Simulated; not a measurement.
Runs of the program on TiSe2. Symmetry: P-3m1, No. 164, trigonal system. Conventional cell: a = 3.536 Å, b = 3.536 Å, c = 6.004 Å, α = 90.00°, β = 90.00°, γ = 120.00°. Se (site symmetry 3m) has 3 Ti at 2.55 Å as nearest neighbours. Ti (site symmetry -3m) is surrounded by 6 Se at 2.55 Å.

| task | level | potentials or basis | spin | U | fixed moment (μB) | cell | k mesh | cutoff (eV) | smearing | moments locked | search for lower states | other functionals evaluated on the density | scf lower state search | start of the occupations | basis error allowed | other keys | gap on the mesh (eV) | pressure (GPa) | moment (μB) | largest force (eV/Å) |
| --- | --- | --- | --- | --- | --- | --- | --- | --- | --- | --- | --- | --- | --- | --- | --- | --- | --- | --- | --- | --- |
| density of states | LDA | all-electron LAPW, point nuclei | collinear, ferromagnetic start, moments held on the sites | - | - | cell strained at random at fixed volume | 9 × 9 × 5 | 256 | fermi-dirac 0.1 eV | each atom's moment, at its start value | - | - | - | - | 0.002 eV/atom | - | none | - | 0.44 | 0.27 |
| single point | PBE exchange only | all-electron LAPW, non-relativistic | collinear, random start | - | 1.0 | atoms moved at random, drawn with an rms of 0.02 Å | 9 × 9 × 5 | 271 | gaussian 0.05 eV | - | off | PBE, PBEsol, revPBE | - | - | 0.001 eV/atom | - | - | 14.3 | - | 0.91 |
| single point | PBEsol+D4 | all-electron LAPW, scalar-relativistic | non-collinear, ferromagnetic start | - | - | as given | 7 × 7 × 4 | 270 | fermi-dirac 0.05 eV | - | - | - | - | - | 0.001 eV/atom | - | none | -3.8 | 0.00 | (a) |
| band structure | BLYP+D4 | all-electron PAW datasets made for the crystal | off | - | - | atoms moved at random | 9 × 9 × 5 | 220 | cold 0.01 eV | - | - | - | off | - | - | scf.lower_state_search = off | - | 0.9 | - | 0.20 |

Fill in the values left out.

(a) 0.09.

Caveats: the SCF stop doesn't bound the stress (some runs); each atom's moment is held at its typed value, so this isn't a free magnetic state (some runs); relativity is left out, which matters for the heavier elements (some runs); the total moment is fixed, so each spin has its own Fermi level (some runs); the k mesh is thin for a metal, which can move the energy by tens of meV per atom (some runs); the starting moments weren't kept (some runs); pairwise dispersion overbinds metals, which lowers pressure and volume (some runs).

A k mesh can miss the band edges, and the runs leave out spin-orbit coupling on Se.

A gap of «none» marks a metal or a gap under the smearing width.

The runs don't all hold the same shells in valence.

Runs at the PBE level aren't shown here.

Cost: 4 timed runs behind this (inputs of 3 atoms) took 45 s to 5.1 min of wall time each, on 2 threads of Arm Neoverse V1 or Arm Neoverse V2. For example: BLYP+D4 band structure, 45 s; PBEsol+D4 single point, 77 s. Launch command: `dft run input.yaml --threads 2 --pin off --max-ram 6144MiB --backend cpu --events-out ev --progress --plain --runs-dir out`. Each time covers all that its run computed. The hosts were shared, so the times are rough. The program was a development build.
